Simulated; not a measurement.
**One cell of YCuO2 at two levels**

```yaml
crystal:
  lattice:
    - [3.57526, 0.00000, 0.00000]
    - [-1.78763, 3.09626, 0.00000]
    - [0.00000, 0.00000, 11.52081]
  atoms:
    - { symbol: Y, position: [0.00000, 0.00000, 0.00000] }
    - { symbol: Y, position: [0.00000, 0.00000, 0.50000] }
    - { symbol: O, position: [0.33330, 0.66670, 0.09050] }
    - { symbol: O, position: [0.66660, 0.33330, 0.59050] }
    - { symbol: O, position: [0.33330, 0.66670, 0.40950] }
    - { symbol: O, position: [0.66670, 0.33340, 0.90950] }
    - { symbol: Cu, position: [0.33330, 0.66670, 0.25000] }
    - { symbol: Cu, position: [0.66660, 0.33330, 0.75000] }
```

First run. Method: r2SCAN, PAW datasets, plane waves to 500 eV, 8×8×2 Γ-centred mesh, fermi-dirac occupations of width 0.014 eV. Spin: collinear.

Second run. Method: r2SCAN with U = 3.55 eV, J = 0.99 eV on Cu d (all-electron-ortho-atomic projectors), PAW datasets, plane waves to 500 eV, 6×6×2 Γ-centred mesh, gaussian occupations of width 0.014 eV. Spin: collinear. Both are single points on the same atoms.

Problem. What does the second level change?

Solution. The two runs give:

```json
{"quantity": "gap over mesh and path (eV)", "r2SCAN": "2.85", "r2SCAN + U": "3.17"}
{"quantity": "pressure (GPa)", "r2SCAN": "-5.0", "r2SCAN + U": "-4.4"}
{"quantity": "largest force (eV/Å)", "r2SCAN": "0.08", "r2SCAN + U": "0.15"}
{"quantity": "Bader charge of Y (e)", "r2SCAN": "+2.24", "r2SCAN + U": "+2.25"}
{"quantity": "Bader charge of O (e)", "r2SCAN": "-1.39", "r2SCAN + U": "-1.39"}
{"quantity": "Bader charge of Cu (e)", "r2SCAN": "+0.54", "r2SCAN + U": "+0.53"}
```

The gap opens by 0.32 eV.

Origin of the cell: a database entry at a slightly scaled volume.

Caveats: first run, the input typed no starting moments; second run, the input typed no starting moments; the cell is not relaxed; each run has its own k mesh, so differences hold the mesh's error too; each U was drawn from a range, not fitted or computed; pressure is positive in compression.

Cost: of two timed runs behind this (inputs of 8 atoms), the shorter took 2 min of wall time and the longer 3.9 min, on one thread (processor not recorded). The program was a development build.
